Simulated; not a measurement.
Crystal: ScC.

```xyz
2
Lattice="0.0000 2.3429 2.3429 2.3429 0.0000 2.3429 2.3429 2.3429 0.0000" Properties=species:S:1:pos:R:3 pbc="T T T"
Sc    0.0000    0.0000    0.0000
C     2.3429    2.3429    2.3429
```

The cell comes from a database or a generator and needn't be the stable form of this composition.

Base run:

| Quantity | Value |
| --- | --- |
| Program | unnamed code |
| Functional | RPBE |
| Potentials or basis | all-electron LAPW, scalar-relativistic |
| Cutoff | 265 eV (chosen from the basis error) |
| Basis error allowed | 0.001 eV/atom |
| k mesh | 10 × 10 × 10 |
| Occupations | gaussian, width 0.1 eV |
| Spin | no spin polarisation |

Its results: band gap on the k mesh none (metal or under the smearing width); pressure 3.0 GPa.

The run is repeated on the same cell with these changes: functional from RPBE to LDA. What comes out?

Band gap on the k mesh none (metal or under the smearing width); pressure -9.5 GPa.

LDA binds more tightly than RPBE, so the same cell stands under less pressure.

Wall-clock times with 2 atoms in the input: LDA single point, 2.7 s; RPBE single point, 3 s. They ran on one thread of AMD EPYC 9R14 (Zen 4). The times give a sense of scale, and aren't a controlled comparison. The hosts were shared, and the program was a development build.
